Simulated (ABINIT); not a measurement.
A calculation with ABINIT 10.8.3 (patched build) of Pa (native input, structure from a POSCAR):

Contents of run.abi:

```
pp_dirpath "./"
pseudos "Pa.upf"

structure "poscar:POSCAR"
natom 1

ecut 41.0

kptopt 1
ngkpt 11 11 11
nshiftk 1
shiftk 0.0 0.0 0.0

ixc 11

nband 19
occopt 3
tsmear 0.05 eV

nstep 100
tolvrs 1.0e-10

iomode 3
prtwf 0
prteig 0
prtebands 0
enunit 2
prtden 1
prtvha 1
prtvclmb 1
prtpot 1
prtelf 1
```

File POSCAR:

```
Pa
1.0
   -1.9625000000      1.9625000000      1.6190000000
    1.9625000000     -1.9625000000      1.6190000000
    1.9625000000      1.9625000000     -1.6190000000
Pa
1
Direct
    0.0000000000      0.0000000000      0.0000000000  Pa
```

Potentials or basis: PseudoDojo NC SR PBE v0.4.1 standard with unnamed-code NC actinides.

Launch:

```console
$ abinit run.abi > log 2>&1
```

**Question.** Write the same calculation in another form: ASE script, structure from a POSCAR.

**Answer.** As run:

Contents of run.py:

```python
import json, os
import numpy as np
from ase.units import GPa
from ase.calculators.abinit import Abinit, AbinitProfile
from ase.io import read

atoms = read('POSCAR')

profile = AbinitProfile(command='abinit', pp_paths=[os.path.abspath('pseudos')])
params = dict(
    pps='upf', xc='PBE',
    ecut=1115.6668,
    kptopt=1,
    ngkpt=[11, 11, 11],
    nshiftk=1,
    shiftk=[0.0, 0.0, 0.0],
    ixc=11,
    nband=19,
    occopt=3,
    tsmear=0.05,
    nstep=100,
    tolvrs=1e-10,
    prtwf=0,
    prtden=0,
)

atoms.calc = Abinit(profile=profile, directory='run', **params)
energy = atoms.get_potential_energy()
forces = atoms.get_forces()
stress = atoms.get_stress()
print(f'energy {energy:.6f} eV')
print('forces (eV/A)')
print(np.round(forces, 5))
print('stress (GPa, Voigt, tension positive)', np.round(stress / GPa, 4))
json.dump(dict(energy=energy, forces=forces.tolist(), stress=stress.tolist(), cell=atoms.cell.tolist(), frac=atoms.get_scaled_positions(wrap=False).tolist()), open('results.json', 'w'))
```

Contents of POSCAR:

```
Pa
1.0
   -1.9625000000      1.9625000000      1.6190000000
    1.9625000000     -1.9625000000      1.6190000000
    1.9625000000      1.9625000000     -1.6190000000
Pa
1
Direct
    0.0000000000      0.0000000000      0.0000000000
```

Potentials or basis: PseudoDojo NC SR PBE v0.4.1 standard with unnamed-code NC actinides.

Command:

```sh
$ python run.py
```

Both were run:

|  | native input, structure from a POSCAR | ASE script, structure from a POSCAR |
| --- | --- | --- |
| Pressure | -0.8 GPa | -0.8 GPa |
| Band gap on the k mesh | none (metal or under the smearing width) | none (metal or under the smearing width) |
| Valence electrons inside the program's atomic spheres | Pa 17.01 (radii [1.0584] Å) | Pa 17.01 (radii [1.0584] Å) |

Keys that steer only the numerical path or the files written may differ.

Caveat: spin-orbit coupling is left out, which moves the levels of the heavy elements.

Time and hardware: two timed runs behind this (PBE single point) needed 4 min of wall time each, on one thread of Arm Neoverse V1. The hosts were shared with other jobs, which can slow a run.
